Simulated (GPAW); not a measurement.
Input of a GPAW 26.7.0 run:

Contents of run.py:

```python
from ase import Atoms
from ase.dft.bandgap import bandgap
from ase.io import write
from ase.units import GPa
from gpaw import GPAW, PW

atoms = Atoms(['Zr', 'S'],
              cell=[[0.0, 2.625, 2.625],
                    [2.625, 0.0, 2.625],
                    [2.625, 2.625, 0.0]],
              scaled_positions=[[0.0, 0.0, 0.0],
                                [0.5, 0.5, 0.5]],
              pbc=True)

calc = GPAW(mode=PW(600),
            xc='PBE',
            kpts={'size': (9, 9, 9), 'gamma': True},
            occupations={'name': 'methfessel-paxton', 'order': 0, 'width': 0.012},
            nbands=19,
            convergence={'density': 1e-05, 'energy': 1e-05},
            maxiter=150,
            txt='gpaw.txt')
atoms.calc = calc
energy = atoms.get_potential_energy()
forces = atoms.get_forces()
stress = atoms.get_stress()
calc.write('gs.gpw')
write('result.traj', atoms)
print(f'Energy: {energy:.6f} eV')
print('Forces (eV/A):')
print(forces.round(4))
print('Stress (GPa):', (stress / GPa).round(3))
print('Fermi level:', round(calc.get_fermi_level(), 4), 'eV')
print(f'Gap: {bandgap(calc)[0]:.4f} eV, direct: {bandgap(calc, direct=True)[0]:.4f} eV')
```

Potentials or basis: GPAW PAW data sets (gpaw-data 1.2.1), pw.

The run is started by

```bash
$ OMP_NUM_THREADS=1 python run.py
```

Q: Predict the pressure.

A: -2.3 GPa.

Q: Predict the band gap on the k mesh.

A: None (metal or under the smearing width).

Cost: the PBE single point behind this (2 atoms in its input) took 14 s of wall time on one thread of Arm Neoverse V2. The host was shared with other jobs, which can slow a run.
